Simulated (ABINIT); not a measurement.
CdO (Monteponite) in ABINIT: the effect of strain

The system is CdO (Monteponite).

```xyz
2
Lattice="0.0000 2.3495 2.3495 2.3495 0.0000 2.3495 2.3495 2.3495 0.0000" Properties=species:S:1:pos:R:3 pbc="T T T"
Cd    0.0000    0.0000    0.0000
O     2.3495    2.3495    2.3495
```

The cell isn't the ideal one: uniaxial strain of 0 %.

Alike in all runs:

- Program: ABINIT 10.8.3 (patched build)
- Task: single point
- Functional: PBE
- Potentials or basis: JTH PAW PBE v2.0
- Cutoff: 626 eV
- k mesh: 10 × 10 × 10
- Occupations: fermi-dirac, width 0.05 eV
- Spin: no spin polarisation
- Fine-grid cutoff: 1224.51 eV

| strain | pressure (GPa) |
| --- | --- |
| uniaxial 0 per cent | 5.9 |
| uniaxial minus 4 per cent | 13.2 |
| uniaxial minus 2 per cent | 9.2 |
| uniaxial minus 1 per cent | 7.5 |
| uniaxial 1 per cent | 4.4 |
| uniaxial 2 per cent | ? |
| uniaxial 4 per cent | 0.7 |

Q: What does the run with strain uniaxial 2 per cent give?

A: Pressure 3.0 GPa.

Time and hardware: 7 timed runs behind this (PBE single point; inputs of 2 atoms) took 22 to 48 s of wall time each (median 45 s), on one thread of Arm Neoverse V1. Launch command: `abinit run.abi > log 2>&1`. The hosts were shared with other jobs.
